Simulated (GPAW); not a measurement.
## InTe in GPAW: convergence with k mesh

Input of the first run (k mesh 2 × 2 × 2); the others differ in this setting and in those tied to it:

The input run.py:

```python
from ase import Atoms
from ase.dft.bandgap import bandgap
from ase.io import write
from ase.units import GPa
from gpaw import GPAW, PW

atoms = Atoms(['Te', 'In'],
              cell=[[0.0, 3.08, 3.08],
                    [3.08, 0.0, 3.08],
                    [3.08, 3.08, 0.0]],
              scaled_positions=[[0.5, 0.5, 0.5],
                                [0.0, 0.0, 0.0]],
              pbc=True)

calc = GPAW(mode=PW(600),
            xc='PBE',
            kpts={'size': (2, 2, 2), 'gamma': True},
            occupations={'name': 'fermi-dirac', 'width': 0.05},
            nbands=18,
            convergence={'density': 1e-05, 'energy': 1e-05},
            maxiter=100,
            txt='gpaw.txt')
atoms.calc = calc
energy = atoms.get_potential_energy()
forces = atoms.get_forces()
stress = atoms.get_stress()
calc.write('gs.gpw')
write('result.traj', atoms)
print(f'Energy: {energy:.6f} eV')
print('Forces (eV/A):')
print(forces.round(4))
print('Stress (GPa):', (stress / GPa).round(3))
print('Fermi level:', round(calc.get_fermi_level(), 4), 'eV')
print(f'Gap: {bandgap(calc)[0]:.4f} eV, direct: {bandgap(calc, direct=True)[0]:.4f} eV')
```

Potentials or basis: GPAW PAW data sets (gpaw-data 1.2.1), pw.

Run with:

```bash
$ OMP_NUM_THREADS=1 python run.py
```

Hardware: 1 thread of Arm Neoverse V1, on a shared host.

| k mesh | energy less the tightest run, at zero smearing (meV/atom) | pressure (GPa) | SCF cycles | CPU time (s) | peak memory (GiB) |
| --- | --- | --- | --- | --- | --- |
| 2 × 2 × 2 | 309.35 | 8.70 | 9 | 4 | 0.14 |
| 3 × 3 × 3 | 50.81 | 2.87 | 9 | 4.3 | 0.14 |
| 4 × 4 × 4 | -30.28 | 2.11 | 9 | 6.4 | 0.15 |
| 5 × 5 × 5 | 43.73 | 2.36 | 9 | 7.2 | 0.15 |
| 6 × 6 × 6 | 33.06 | 2.49 | 9 | 9.9 | 0.15 |
| 7 × 7 × 7 | 27.46 | 2.71 | 9 | 12 | 0.16 |
| 8 × 8 × 8 | 13.13 | 2.64 | 9 | 16 | 0.17 |
| 10 × 10 × 10 | 0.00 | 2.44 | 9 | 24 | 0.18 |

Not settled before the last step: the energy (to 1 meV/atom), the pressure (to 0.1 GPa). Meshes of other sizes hit other points, so gaps and Fermi surfaces needn't settle smoothly. The tightest run that finished is the yardstick and may itself not be fully converged.

Spin-orbit coupling is left out, which matters for the levels of Te.
